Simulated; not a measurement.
**CsBH₄: consecutive steps of a trajectory**

All numbers below come from an electronic-structure code, DFT PBE, scalar-relativistic, plane waves, PAW. Settings: plane waves to 420 eV, k-mesh 2×2×2 (shifted by 0.5, 0.5, 0.5 steps), Fermi–Dirac smearing 0.069 eV. The mesh is coarse. No spin polarisation.

18 atoms, starting at 1.02 times the perfect crystal's volume (space group F-43m, the cell as given, not relaxed at this level); Langevin thermostat at 800 K (friction 0.005 fs⁻¹), fixed cell; 91 steps of 1 fs. The run is short and not equilibrated. The time step is on the long side.

Positions in Å, velocities in 0.01 Å/fs, forces in eV/Å; dE is the potential energy from the first frame shown.

```xyz
18
Lattice="0.0000 3.6903 -3.6903 -7.3805 0.0000 0.0000 3.6903 3.6903 7.3805" Properties=species:S:1:pos:R:3:v100:R:3:forces:R:3 pbc="T T T" time_fs=60.00 dE_eV=0.0000 T_K=596
Cs   -7.3108   -0.0163   -0.0518    0.1110    0.0770   -0.2944    0.0142    0.6342   -0.1280
Cs   -3.7777    3.7122   -0.1207   -0.0097   -0.0789    0.0221    0.0436    0.0511    0.0670
Cs   -0.0450    3.7057    3.8013   -0.1759   -0.0698    0.0233   -0.0560   -0.1578   -0.1459
B    -4.1004    4.1869    3.5859   -0.7700   -0.6786    0.0031   -0.4945   -1.0292    1.9562
B    -0.0328    3.7978    7.4236   -0.9525    0.3290    0.1428    3.6847    0.2952   -1.0104
B    -0.1238    3.4599   -0.5117    0.3464    0.1777    1.4984    0.1446    2.4144    1.3056
H    -3.0914    4.7322    3.3002    0.2458    3.4919   -4.2576    1.0084   -0.0194   -0.2557
H    -2.8887    0.8846    0.6008    3.6314    2.3096   -5.1079   -0.1786   -0.4182   -0.2124
H     0.5671    4.3934    0.1933   -1.8995   -6.5977   -2.1382   -0.3688   -1.1558   -0.7491
H    -4.4239    3.3187    2.8360   -0.4605    1.6825   -1.2063   -0.4486   -0.1538   -0.9334
H     0.5939    6.4703    3.3348   -4.3649    0.6935   -2.5693   -0.3267    0.4856    0.1407
H     0.6004    2.7044   -1.1184   -2.0599   -0.4593    1.6841    0.0769    0.0914   -0.1939
H    -4.0262    3.4584    4.6627    0.1393    0.9677   -0.6049    0.2819    0.7196   -0.8221
H    -4.4734    3.5775   -2.8772    1.8451    1.2644    1.4720   -2.5018   -0.8915    2.1123
H    -0.7637    2.9001    0.3455   -1.9233   -0.1891    2.7164   -0.2543   -0.3544    0.2298
H    -4.9046    5.0705    3.8563   -1.5744    1.1146    0.6170   -0.2629   -0.4210   -0.3000
H    -4.1214    0.7209   -0.8620    0.0473   -0.3860    0.4103   -0.7888    0.6415   -1.1005
H    -0.9031    4.2369   -1.1452    0.0079   -2.8605    0.9380    0.4267   -0.7320    0.0399
18
Lattice="0.0000 3.6903 -3.6903 -7.3805 0.0000 0.0000 3.6903 3.6903 7.3805" Properties=species:S:1:pos:R:3:v100:R:3:forces:R:3 pbc="T T T" time_fs=61.00 dE_eV=-0.1594 T_K=652
Cs   -7.3096   -0.0155   -0.0548    0.1157    0.0894   -0.3048    0.0060    0.6593   -0.0823
Cs   -3.7777    3.7114   -0.1204    0.0056   -0.0807    0.0337    0.0579    0.0474    0.0713
Cs   -0.0468    3.7048    3.8018   -0.1823   -0.1015    0.0705   -0.0764   -0.1709   -0.1445
B    -4.1087    4.1799    3.5873   -0.8503   -0.6818    0.2700    0.0678   -0.1112    1.6110
B    -0.0404    3.8006    7.4243   -0.5690    0.2455    0.0041    3.6612    0.5453   -0.9435
B    -0.1198    3.4623   -0.4964    0.4287    0.2667    1.5699   -0.4705    1.5570    1.3521
H    -3.0841    4.7676    3.2576    0.8519    3.3549   -4.1269    0.2604   -0.4875    0.0234
H    -2.8525    0.9059    0.5505    3.5009    1.8414   -4.9409   -0.4074   -0.6555   -0.2000
H     0.5455    4.3238    0.1686   -2.2067   -6.9984   -2.5886    0.0742   -0.4734   -0.3072
H    -4.4316    3.3362    2.8197   -1.1155    1.7555   -2.0704   -0.5046   -0.2822   -0.9658
H     0.5477    6.4789    3.3096   -4.7922    0.9174   -2.4664   -0.1496    0.2587    0.1395
H     0.5812    2.6989   -1.1021   -1.7304   -0.7324    1.5154    0.1854   -0.0931   -0.2963
H    -4.0249    3.4731    4.6520    0.1497    1.8975   -1.4698    0.3363    0.5657   -0.6638
H    -4.4666    3.5870   -2.8538   -0.3855    0.6977    3.1783   -2.3027   -0.7525    2.0305
H    -0.7848    2.8975    0.3740   -2.1753   -0.2474    2.8529   -0.0134   -0.1842   -0.0777
H    -4.9209    5.0780    3.8625   -1.5891    0.2901    0.5860   -0.0640   -0.6188   -0.3582
H    -4.1250    0.7190   -0.8631   -0.8234    0.0482   -0.6367   -0.9243    0.6989   -1.1150
H    -0.8997    4.2039   -1.1372    0.5923   -3.6115    0.6078    0.2636   -0.5027   -0.0733
18
Lattice="0.0000 3.6903 -3.6903 -7.3805 0.0000 0.0000 3.6903 3.6903 7.3805" Properties=species:S:1:pos:R:3:v100:R:3:forces:R:3 pbc="T T T" time_fs=62.00 dE_eV=-0.2726 T_K=696
Cs   -7.3086   -0.0147   -0.0578    0.0834    0.0799   -0.3039   -0.0073    0.6744   -0.0486
Cs   -3.7776    3.7107   -0.1200    0.0253   -0.0644    0.0409    0.0729    0.0463    0.0904
Cs   -0.0487    3.7038    3.8025   -0.1879   -0.0999    0.0810   -0.0996   -0.1811   -0.1520
B    -4.1170    4.1731    3.5907   -0.8034   -0.6474    0.3811    0.4521    0.5835    0.9412
B    -0.0441    3.8032    7.4234   -0.2190    0.2695   -0.1573    2.7682    0.7933   -0.4184
B    -0.1158    3.4654   -0.4804    0.3334    0.3057    1.6021   -1.2746    0.1974    1.0013
H    -3.0760    4.7995    3.2167    0.4938    2.8554   -3.9257   -0.3142   -0.8770    0.2803
H    -2.8194    0.9213    0.4975    3.0341    1.1485   -5.6303   -0.5991   -0.8362   -0.1436
H     0.5238    4.2537    0.1394   -1.7729   -6.4929   -2.8752    0.8489    0.5975    0.4631
H    -4.4457    3.3539    2.7945   -1.6898    1.7765   -2.8905   -0.4822   -0.2770   -0.8411
H     0.4990    6.4886    3.2838   -4.8722    0.8903   -2.7191    0.0386   -0.0266    0.1079
H     0.5663    2.6914   -1.0876   -1.2324   -0.8347    1.3704    0.2210   -0.2160   -0.3296
H    -4.0233    3.4943    4.6346    0.2004    2.2033   -1.8460    0.4009    0.2898   -0.3432
H    -4.4827    3.5904   -2.8130   -2.4049    0.1394    4.5704   -1.4168   -0.4288    1.1650
H    -0.8073    2.8934    0.4027   -2.2181   -0.5000    2.7568    0.2201   -0.0219   -0.3481
H    -4.9367    5.0764    3.8653   -1.5032   -0.6195   -0.0229    0.0553   -0.6732   -0.3795
H    -4.1384    0.7229   -0.8748   -1.8599    0.6695   -1.5628   -0.9182    0.5735   -0.8243
H    -0.8913    4.1649   -1.1327    0.9773   -4.0679    0.2258    0.0340   -0.2180   -0.2207
18
Lattice="0.0000 3.6903 -3.6903 -7.3805 0.0000 0.0000 3.6903 3.6903 7.3805" Properties=species:S:1:pos:R:3:v100:R:3:forces:R:3 pbc="T T T" time_fs=63.00 dE_eV=-0.2006 T_K=631
Cs   -7.3077   -0.0138   -0.0608    0.1094    0.0997   -0.2847   -0.0207    0.6767   -0.0249
Cs   -3.7773    3.7100   -0.1196    0.0214   -0.0759    0.0522    0.0881    0.0485    0.1224
Cs   -0.0505    3.7028    3.8033   -0.1785   -0.0934    0.0663   -0.1227   -0.1889   -0.1667
B    -4.1249    4.1668    3.5945   -0.7588   -0.5920    0.3232    0.6242    1.0305    0.0159
B    -0.0444    3.8065    7.4220    0.1047    0.4060   -0.1033    1.5699    1.0692    0.0782
B    -0.1129    3.4690   -0.4643    0.2062    0.3290    1.5911   -2.1952   -1.4754    0.3518
H    -3.0710    4.8250    3.1791    0.3330    2.1117   -3.5090   -0.6897   -1.1495    0.4839
H    -2.7923    0.9277    0.4430    2.3256    0.0844   -5.2212   -0.7199   -0.9252   -0.0437
H     0.5116    4.1941    0.1141   -0.1913   -4.8161   -1.7365    1.8534    1.8836    1.4302
H    -4.4654    3.3704    2.7612   -2.2034    1.5829   -3.6382   -0.3841   -0.1531   -0.5531
H     0.4515    6.4985    3.2574   -4.5378    0.9546   -2.5711    0.1959   -0.3152    0.0636
H     0.5571    2.6833   -1.0747   -0.6060   -0.8093    1.2302    0.1871   -0.2659   -0.2941
H    -4.0184    3.5147    4.6138    0.8031    1.7176   -2.1150    0.4683   -0.0635    0.0907
H    -4.5132    3.5898   -2.7626   -3.2116   -0.0963    4.9777   -0.3875   -0.0945    0.0772
H    -0.8297    2.8884    0.4303   -2.1475   -0.4283    2.6482    0.4351    0.1248   -0.5588
H    -4.9513    5.0673    3.8639   -1.3914   -1.1824   -0.2431    0.1130   -0.6241   -0.3602
H    -4.1617    0.7313   -0.8953   -2.7312    0.8902   -2.2822   -0.7871    0.3234   -0.3189
H    -0.8814    4.1220   -1.1306    0.8747   -4.3451    0.0956   -0.2280    0.0988   -0.3935
18
Lattice="0.0000 3.6903 -3.6903 -7.3805 0.0000 0.0000 3.6903 3.6903 7.3805" Properties=species:S:1:pos:R:3:v100:R:3:forces:R:3 pbc="T T T" time_fs=64.00 dE_eV=-0.0208 T_K=556
Cs   -7.3064   -0.0128   -0.0637    0.1376    0.1002   -0.2999   -0.0298    0.6635   -0.0068
Cs   -3.7772    3.7092   -0.1189    0.0001   -0.0778    0.0799    0.1035    0.0535    0.1599
Cs   -0.0522    3.7020    3.8038   -0.1626   -0.0761    0.0462   -0.1433   -0.1954   -0.1835
B    -4.1325    4.1612    3.5981   -0.7674   -0.5206    0.3659    0.7004    1.2308   -1.0316
B    -0.0424    3.8122    7.4211    0.2501    0.7452   -0.0762    0.5172    1.2680    0.2501
B    -0.1122    3.4726   -0.4484   -0.0878    0.3418    1.5680   -2.7762   -2.7230   -0.0757
H    -3.0692    4.8416    3.1459   -0.0816    1.1173   -3.0526   -0.9207   -1.3138    0.6362
H    -2.7729    0.9227    0.3898    1.5344   -1.0574   -5.3560   -0.7344   -0.8927    0.0876
H     0.5183    4.1562    0.1038    1.8750   -2.3696   -0.0115    2.5524    2.7199    2.0578
H    -4.4880    3.3852    2.7217   -2.2428    1.4751   -4.0693   -0.2357    0.0283   -0.1426
H     0.4074    6.5070    3.2322   -4.2424    0.6357   -2.4850    0.2862   -0.5324    0.0327
H     0.5498    2.6762   -1.0645   -0.8963   -0.6154    0.8460    0.1287   -0.2693   -0.2152
H    -4.0087    3.5310    4.5945    1.1704    1.3639   -1.5275    0.5290   -0.4309    0.5356
H    -4.5451    3.5914   -2.7136   -2.8043    0.5207    4.4206    0.3889    0.1409   -0.7640
H    -0.8503    2.8845    0.4554   -1.8958   -0.2952    2.3121    0.6156    0.2481   -0.7066
H    -4.9619    5.0506    3.8585   -0.7443   -2.0886   -0.8093    0.0800   -0.4622   -0.2956
H    -4.1924    0.7427   -0.9184   -3.3108    1.2579   -2.0828   -0.5878    0.0615    0.2158
H    -0.8716    4.0817   -1.1311    0.9543   -3.5836   -0.2728   -0.4742    0.4053   -0.5540
18
Lattice="0.0000 3.6903 -3.6903 -7.3805 0.0000 0.0000 3.6903 3.6903 7.3805" Properties=species:S:1:pos:R:3:v100:R:3:forces:R:3 pbc="T T T" time_fs=65.00 dE_eV=0.0595 T_K=528
Cs   -7.3050   -0.0118   -0.0667    0.1395    0.0966   -0.3042   -0.0302    0.6316    0.0080
Cs   -3.7770    3.7085   -0.1178    0.0488   -0.0664    0.1352    0.1174    0.0599    0.1941
Cs   -0.0539    3.7013    3.8042   -0.1719   -0.0598    0.0214   -0.1576   -0.2004   -0.1986
B    -4.1399    4.1565    3.6021   -0.7027   -0.4212    0.3855    0.7612    1.2307   -1.9854
B    -0.0401    3.8200    7.4207    0.1703    0.8213   -0.0090   -0.3213    1.3144    0.1283
B    -0.1148    3.4751   -0.4328   -0.4317    0.1592    1.5752   -2.4918   -2.8737    0.1492
H    -3.0736    4.8452    3.1188   -0.8391   -0.4056   -2.3303   -1.0207   -1.3611    0.7396
H    -2.7609    0.9092    0.3355    0.9161   -1.5827   -5.4246   -0.6310   -0.7499    0.2510
H     0.5482    4.1461    0.1129    3.9926    0.2581    1.7243    2.3330    2.5250    1.8573
H    -4.5116    3.4024    2.6813   -2.4012    2.0254   -3.8101   -0.0880    0.1599    0.2814
H     0.3655    6.5134    3.2082   -4.1369    0.5916   -2.3206    0.3096   -0.6501    0.0310
H     0.5401    2.6694   -1.0570   -1.0704   -0.7219    0.7147    0.0820   -0.2441   -0.1177
H    -3.9969    3.5450    4.5825    1.2227    1.2829   -0.7035    0.5757   -0.7526    0.8841
H    -4.5729    3.5983   -2.6738   -2.5097    0.9201    3.2924    0.8877    0.2826   -1.2910
H    -0.8670    2.8816    0.4747   -1.3725   -0.2354    1.5029    0.7373    0.3392   -0.7753
H    -4.9668    5.0291    3.8504   -0.3069   -2.0839   -0.7647   -0.0583   -0.1943   -0.1926
H    -4.2258    0.7571   -0.9403   -3.2752    1.5125   -2.0812   -0.3759   -0.1578    0.6710
H    -0.8656    4.0472   -1.1359    0.1732   -3.2000   -0.7157   -0.6289    0.6409   -0.6346
18
Lattice="0.0000 3.6903 -3.6903 -7.3805 0.0000 0.0000 3.6903 3.6903 7.3805" Properties=species:S:1:pos:R:3:v100:R:3:forces:R:3 pbc="T T T" time_fs=66.00 dE_eV=0.0102 T_K=528
Cs   -7.3036   -0.0111   -0.0696    0.1459    0.0370   -0.2808   -0.0224    0.5815    0.0209
Cs   -3.7767    3.7078   -0.1165    0.0184   -0.0698    0.1410    0.1282    0.0654    0.2165
Cs   -0.0556    3.7005    3.8042   -0.1616   -0.0908   -0.0157   -0.1649   -0.2042   -0.2092
B    -4.1474    4.1530    3.6046   -0.7927   -0.3017    0.0914    0.8925    0.9837   -2.5554
B    -0.0392    3.8286    7.4206   -0.0206    0.8855   -0.0218   -1.0069    1.1433   -0.1798
B    -0.1201    3.4756   -0.4170   -0.5716   -0.0464    1.6123   -1.5180   -2.1681    0.7398
H    -3.0861    4.8352    3.0978   -1.6610   -1.5670   -1.8283   -1.0074   -1.3005    0.7939
H    -2.7562    0.8881    0.2825    0.1504   -2.5220   -5.0835   -0.3994   -0.5080    0.4300
H     0.5960    4.1615    0.1378    5.0824    2.3777    2.8771    1.3206    1.5871    1.0536
H    -4.5348    3.4246    2.6450   -2.1932    2.4175   -3.2810    0.0202    0.1867    0.6162
H     0.3245    6.5152    3.1859   -4.0633   -0.2246   -2.1258    0.2782   -0.6418    0.0720
H     0.5310    2.6606   -1.0485   -0.7538   -1.0044    1.0252    0.0403   -0.1713   -0.0043
H    -3.9817    3.5506    4.5797    1.8114   -0.2281    0.1748    0.5648   -0.8901    0.9428
H    -4.5947    3.6084   -2.6484   -1.7161    1.1467    1.6612    1.1837    0.3654   -1.5645
H    -0.8778    2.8807    0.4859   -0.7717    0.0715    0.7443    0.7900    0.3890   -0.7571
H    -4.9670    5.0066    3.8395    0.1601   -2.2530   -1.3468   -0.2898    0.1475   -0.0497
H    -4.2582    0.7725   -0.9594   -3.1193    1.4944   -1.5814   -0.1851   -0.3184    1.0114
H    -0.8655    4.0186   -1.1463   -0.1417   -2.4656   -1.3387   -0.6246    0.7529   -0.5771
```

Q: What is the next frame? The thermostat's random kicks make it one of many possible.

A:
```xyz
18
Lattice="0.0000 3.6903 -3.6903 -7.3805 0.0000 0.0000 3.6903 3.6903 7.3805" Properties=species:S:1:pos:R:3:v100:R:3:forces:R:3 pbc="T T T" time_fs=67.00 dE_eV=-0.0703 T_K=580
Cs   -7.3023   -0.0108   -0.0725    0.1254    0.0148   -0.2978   -0.0086    0.5154    0.0350
Cs   -3.7766    3.7071   -0.1150   -0.0013   -0.0873    0.1407    0.1341    0.0681    0.2229
Cs   -0.0574    3.6995    3.8040   -0.1973   -0.1243   -0.0247   -0.1682   -0.2079   -0.2108
B    -4.1547    4.1494    3.6036   -0.6597   -0.4351   -0.2909    1.0981    0.5015   -2.5697
B    -0.0400    3.8382    7.4203   -0.1555    1.0089   -0.0508   -1.5759    0.6657   -0.6169
B    -0.1271    3.4737   -0.4005   -0.7849   -0.2902    1.7047   -0.4631   -1.2596    1.1127
H    -3.1056    4.8131    3.0831   -2.1974   -2.7797   -1.1291   -0.8992   -1.1478    0.7908
H    -2.7548    0.8590    0.2338    0.2919   -3.1458   -4.5815   -0.0445   -0.1764    0.5956
H     0.6513    4.1931    0.1738    5.4143    3.4534    3.9052    0.1500    0.5526    0.1963
H    -4.5570    3.4500    2.6169   -2.2110    2.6283   -2.2444    0.0769    0.1109    0.8115
H     0.2866    6.5084    3.1638   -3.5637   -1.0407   -2.2251    0.1829   -0.4310    0.1936
H     0.5237    2.6476   -1.0396   -0.7327   -1.5271    0.8330   -0.0175   -0.0246    0.1401
H    -3.9596    3.5441    4.5860    2.5433   -1.0137    0.9296    0.4558   -0.7722    0.6114
H    -4.6070    3.6216   -2.6400   -0.6660    1.5127   -0.0259    1.3307    0.4070   -1.6329
H    -0.8844    2.8841    0.4880   -0.5615    0.6121   -0.2632    0.7681    0.3784   -0.6416
H    -4.9660    4.9853    3.8283   -0.0792   -1.8284   -0.8214   -0.5437    0.4899    0.1146
H    -4.2904    0.7866   -0.9716   -3.2423    1.2856   -0.7514   -0.0192   -0.4144    1.2211
H    -0.8712    3.9961   -1.1612   -0.9134   -2.0269   -1.5552   -0.4566    0.7445   -0.3738
```

Wall time of the runs with 18 atoms in the input: PBE single point, 1.1 s; PBE dynamics run, 60 s. They ran on 4 threads (processor not recorded). Launch command: `dft run input.yaml --threads 4 --pin off --max-ram 5120MiB --backend cpu --events-out ev --progress --plain --runs-dir out`. Each time covers all that its run computed. The program was a development build.
